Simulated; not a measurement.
## Two inputs for LiVSiO5

This input was run with an electronic-structure code:

```yaml
crystal:
  lattice:
    - [4.6049150509, 0.0, 0.0]
    - [0.0, 6.16682432, 0.0]
    - [-0.4413895498, 0.0, 6.3302069261]
  atoms:
    - { symbol: Li, position: [0.5, 0.0, 0.5] }
    - { symbol: Li, position: [0.5, 0.5, 0.5] }
    - { symbol: V, position: [0.10331601, 0.75, 0.75106802] }
    - { symbol: V, position: [0.89668399, 0.25, 0.24893198] }
    - { symbol: Si, position: [0.01849603, 0.25, 0.74634142] }
    - { symbol: Si, position: [0.98150397, 0.75, 0.25365858] }
    - { symbol: O, position: [0.85916639, 0.25, 0.96727143] }
    - { symbol: O, position: [0.75435465, 0.75, 0.69656693] }
    - { symbol: O, position: [0.22583526, 0.46434156, 0.73428297] }
    - { symbol: O, position: [0.22583526, 0.03565844, 0.73428297] }
    - { symbol: O, position: [0.77266839, 0.25, 0.55072317] }
    - { symbol: O, position: [0.22733161, 0.75, 0.44927683] }
    - { symbol: O, position: [0.77416474, 0.96434156, 0.26571703] }
    - { symbol: O, position: [0.77416474, 0.53565844, 0.26571703] }
    - { symbol: O, position: [0.24564535, 0.25, 0.30343307] }
    - { symbol: O, position: [0.14083361, 0.75, 0.03272857] }
kpoints:
  mp_grid: { grid: [5, 4, 4] }
scf:
  occupations: { method: fermi_dirac, width: 0.02 }
  initial_density: { chi_scale: 0.0 }
hamiltonian:
  xc: revpbe
  pseudopotentials: { kind: paw }
output:
  forces: true
  stress: true
  populations: true
  efg:
    quadrupole_moments_barn: { Li: -0.0401, V: -0.052, O: -0.02558 }
    contact_densities: true
  write_density: true
  write_potential: true
  elf: true
  volumetric_format: npy
```

```sh
dft run input.yaml --threads 1 --pin off --max-ram 2560MiB --backend cpu --events-out ev --progress --plain --runs-dir out
```

It converged. Of its output the block on the nuclei alone is shown, without the SCF iterations, energies, forces and stress (one atom of each set):

```
--- PAW observables at the nuclei: V_zz in 10²¹ V/m², potentials from the cell's mean, atoms counted from 1 ---
  atom   1  Li V_zz =    +0.219257   η = 0.4519   by run symmetry: allowed   C_q = -0.2126 MHz
            electrostatic potential = -169.517586 V   contact ρ = 94.912567 e/Å³
  atom   3  V  V_zz =    +4.762825   η = 0.2918   by run symmetry: allowed   C_q = -5.9886 MHz
            electrostatic potential = -2684.973608 V   contact ρ = 66052.218479 e/Å³
  atom   5  Si V_zz =    +1.167541   η = 0.9790   by run symmetry: allowed
            electrostatic potential = -1356.458963 V   contact ρ = 12812.431336 e/Å³
  atom   7  O  V_zz =    +6.339432   η = 0.2498   by run symmetry: allowed   C_q = -3.9211 MHz
            electrostatic potential = -620.407173 V   contact ρ = 2159.369400 e/Å³
  atom   8  O  V_zz =    -0.655175   η = 0.3532   by run symmetry: allowed   C_q = +0.4052 MHz
            electrostatic potential = -619.770687 V   contact ρ = 2164.115385 e/Å³
  atom   9  O  V_zz =    +6.594310   η = 0.5599   by run symmetry: allowed   C_q = -4.0787 MHz
            electrostatic potential = -620.486936 V   contact ρ = 2159.252844 e/Å³
  atom  11  O  V_zz =    +6.396758   η = 0.7062   by run symmetry: allowed   C_q = -3.9565 MHz
            electrostatic potential = -620.951079 V   contact ρ = 2158.653899 e/Å³
```

Question: Can these gradients be trusted, and how do they compare with a run on standard settings?

Answer: As results of these settings, within the limits told below. Against the standard input the change is `scf.initial_density.chi_scale`: not typed → 0.0; `hamiltonian.xc`: pbe → revpbe. A site carries the number of its first atom; V_zz in 10²¹ V/m².

```tsv
site	V_zz standard	η standard	V_zz here	η here
Li	0.22	0.45	0.22	0.45
V	4.69	0.29	4.76	0.29
Si	1.16	0.99	1.17	0.98
O7	6.20	0.26	6.34	0.25
O8	-0.76	0.22	-0.66	0.35
O9	6.49	0.56	6.59	0.56
O11	6.33	0.71	6.40	0.71
```

The largest change of V_zz is on O7, from 6.20 to 6.34. In per cent, |V_zz| changes by +1 on V, +1 on Si, -14 to +2 on O (all sites that start above 0.5). Its pressure is 7 GPa, against 4 GPa in the reference run. SCF iterations: 10 and 13.

On the reference run: At this cell the principal stresses reach 5 GPa in size with PBE, which can matter for small gradients. The largest force is 0.5 eV/Å, so the atoms aren't at the calculated equilibrium and relaxing them would move these values. With these PAW files V_zz is typically within 2 to 3 % of all-electron values, but misses above 10 % occur on Li.

Cost: of two timed runs behind this (inputs of 16 atoms), the shorter took 40 s of wall time and the longer 53 s, on one thread of Arm Neoverse V2. The hosts were shared, and the program was a development build.
